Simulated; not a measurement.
FeSb2:

```
Sb Fe
1.0
     5.82300    0.00000    0.00000
     0.00000    6.52300    0.00000
     0.00000    0.00000    3.19400
Sb Fe
4 2
Direct
  0.31180 0.14370 0.50000
  0.68820 0.85630 0.50000
  0.81180 0.35630 0.00000
  0.18820 0.64370 0.00000
  0.50000 0.50000 0.50000
  0.00000 0.00000 0.00000
```

```yaml
Program: an electronic-structure code
Task: relaxation of cell and atoms
Functional: r2SCAN
Potentials_or_basis: built-in PAW
Cutoff: "500 eV (not typed: the program's choice for these potentials)"
k_mesh: 5 × 4 × 8
Occupations: fermi-dirac, width 0.05 eV
Spin: collinear spin, ferromagnetic start
Starting_moments: "[0.0, 0.0, 0.0, 0.0, 3.0, 3.0] μB"
```

At the start: volume 20.22 Å³/atom.

Question: Where does the relaxation end?

Answer: It ends after 6 steps and the volume is 20.97 Å³/atom (+3.7 %); space group Pnnm (No. 58, to 0.05 Å); moment 2.61 μB per cell.

The path:
```csv
step,energy change (eV),largest force (eV/Å),volume (Å³)
1,0.0000,0.4540,121.32
2,-0.1433,0.1886,125.96
3,-0.1763,0.0162,125.20
4,-0.1777,0.0223,125.58
5,-0.1778,0.0037,125.80
6,-0.1800,0.0035,125.80
```

Final structure:
```
Sb Fe
1.0
     5.65700    0.00000    0.00000
     0.00000    6.49823    0.00000
     0.00000    0.00000    3.42203
Sb Fe
4 2
Cartesian
  1.6936 0.9288 1.7110
  3.9634 5.5694 1.7110
  4.5221 2.3203 0.0000
  1.1349 4.1779 0.0000
  2.8285 3.2491 1.7110
  0.0000 0.0000 0.0000
```

Caveat: the magnetic or orbital state may not be the lowest; the plane-wave basis is chosen anew once the cell has moved, so the energies of steps on either side of that aren't comparable; only a ferromagnetic start was run, and an antiferromagnetic order may lie lower in energy; the PAW data sets come from PBE, with cores solved anew for the run's functional, which leaves a small shift of forces and pressure.

Timing: the r2SCAN cell relaxation behind this (6 atoms in its input) took 8 min of wall time on 2 threads of Arm Neoverse V2, with a peak memory of 1.3 GiB. Launch command: `dft run input.yaml --threads 2 --pin off --max-ram 5632MiB --backend cpu --events-out ev --progress --plain --runs-dir out`. The host was shared with other jobs. The program was a development build.
